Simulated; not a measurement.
Co₃W: do energies and stresses tell the same story?

These are results of DFT PBEsol, scalar-relativistic, plane waves, PAW, not measurements.

Plane waves to 420 eV, a k mesh through Γ of 12×12×10 on the computed 8-atom cell and Gaussian smearing (0.10 eV); collinear spin from starting moments 0.35 0.35 0.35 0.35 0.35 0.35 0 0 μB.

Relaxed cell: P6_3/mmc, a = 5.046 Å, b = 5.046 Å, c = 4.045 Å, α = 90.00°, β = 90.00°, γ = 120.00°, 8 atoms in the primitive cell. Whether it is the stable form of this composition wasn't checked.

Energies at zero smearing and pressures from the stress tensor, at volumes with shape and atoms relaxed:
```tsv
V (Å³/atom)	E − E(first) (meV/atom)	P (GPa)
9.811	0.00	52.42
10.145	-91.44	35.74
10.480	-151.31	21.78
10.814	-184.30	9.97
11.148	-194.64	0.00
11.483	-185.80	-8.47
11.817	-160.60	-15.65
12.263	-105.72	-23.55
```

Q: Check P = −dE/dV between neighbouring volumes, and get the bulk modulus from the pressures alone.

A: With 1 eV/Å³ = 160.2 GPa:
```
middle V (Å³/atom)  −ΔE/ΔV (GPa) mean P (GPa)
             9.978        43.802        44.078
            10.312        28.680        28.762
            10.647        15.808        15.879
            10.981         4.951         4.985
            11.316        -4.233        -4.235
            11.650       -12.073       -12.060
            12.040       -19.717       -19.603
```

The two differ by 0.28 GPa at most. The mean of two end pressures misses the average over a step by about ΔV² P″/12, up to 0.24 GPa here; with that taken off 0.12 GPa remains. The stress is the derivative of the free energy, not of the energy at zero smearing, and with free energies 0.01 GPa remains. The largest site moment goes from 0.00 to 0.41 μB along the series, which bends P(V). Around V = 11.148 Å³/atom, the two neighbours give B = −V ΔP/ΔV = 11.148 × 18.44 / 0.669 = 307.3 GPa, against B0 = 306.1 GPa from the Birch–Murnaghan fit of the energies.

Spin-orbit coupling is left out, which matters for the bands of heavy elements.

Only this magnetic start was tried.

Time and hardware: 9 of the runs behind this (inputs of 8 atoms) needed 81 s to 2.4 min of wall time each (median 1.8 min), on 2 threads of AMD EPYC 9R45 (Zen 5) or Intel Xeon 6975P-C (Granite Rapids). For example: PBEsol fixed-volume relaxation (7 runs), 81 s to 2.1 min each; PBEsol cell relaxation, 2.4 min. Launch command: `dft run input.yaml --threads 2 --pin off --max-ram 5120MiB --backend cpu --events-out ev --progress --plain --runs-dir out`. The times give a sense of scale, and aren't a controlled comparison. The hosts were shared, so the times are rough. The program was a development build.
